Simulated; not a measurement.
# How the vibrations of SiO2 change with volume

Computed with an electronic-structure code, DFT PBE, scalar-relativistic, plane waves, PAW. Settings: 420 eV plane-wave cutoff, Γ-centred 6×6×6 mesh, fixed occupations. No spin polarisation. Phonons by linear response, acoustic sum rule imposed.

Relaxed structure:
```cif
data_structure
_symmetry_space_group_name_H-M 'I-42d'
_symmetry_Int_Tables_number 122
_cell_length_a 5.0298
_cell_length_b 5.0298
_cell_length_c 7.3761
_cell_angle_alpha 90.000
_cell_angle_beta 90.000
_cell_angle_gamma 90.000
_cell_volume 186.60
loop_
_atom_site_label
_atom_site_type_symbol
_atom_site_symmetry_multiplicity
_atom_site_Wyckoff_symbol
_atom_site_fract_x
_atom_site_fract_y
_atom_site_fract_z
_atom_site_occupancy
Si1 Si 4 a 0.00000 0.00000 0.00000 1
O1 O 8 d 0.25000 0.59165 0.37500 1
```

Cells at 0.98 and 1.02 times the equilibrium volume were relaxed in shape and atoms as far as symmetry leaves them free; γ = −d ln ν / d ln V, modes matched by rank.

Question: Give the optical frequencies at Γ without the LO field (cm⁻¹) at the three volumes and the mode Grüneisen parameters.

Answer:
| 0.98 V | V | 1.02 V | γ | degeneracy |
| --- | --- | --- | --- | --- |
| 137 | 128 | 119 | 3.53 | 2 |
| 322 | 300 | 276 | 3.85 | 1 |
| 354 | 353 | 351 | 0.20 | 1 |
| 412 | 405 | 397 | 0.93 | 1 |
| 421 | 419 | 418 | 0.16 | 1 |
| 444 | 441 | 437 | 0.39 | 2 |
| 743 | 739 | 735 | 0.27 | 1 |
| 757 | 751 | 746 | 0.37 | 2 |
| 1032 | 1035 | 1036 | -0.10 | 1 |
| 1043 | 1043 | 1044 | -0.03 | 2 |
| 1087 | 1093 | 1100 | -0.29 | 1 |

Question: What pressures hold the two strained cells, and what bulk modulus follows?

Answer: 0.50 GPa at 0.98 V and -0.46 GPa at 1.02 V, so B = −dP/d ln V ≈ 24 GPa.

Question: How does the gap respond?

Answer: It is 5.80, 5.73 and 5.66 eV at 0.98, 1 and 1.02 V: dE_g/d ln V = -3.4 eV.

Question: And the dielectric constants (a third of the trace)?

Answer: ε∞: 2.24, 2.21, 2.19; ε0: 4.0, 3.9, 3.9, in order of rising volume.

This form isn't the usual stable structure of the compound.

Wall time of the runs, where recorded: PBE cell relaxation (6 atoms), 18 s; PBE fixed-volume relaxation (2 runs, 6 atoms), 21 to 24 s each; PBE phonon run (3 runs), 80 s to 1.7 min each. They ran on 2 threads of AMD EPYC 7B13 (Zen 3) or Arm Neoverse V2. Launch command: `dft run input.yaml --threads 2 --pin off --max-ram 7168MiB --backend cpu --events-out ev --progress --plain --runs-dir out`. This isn't a like-for-like benchmark. The hosts were shared, and the program was a development build.
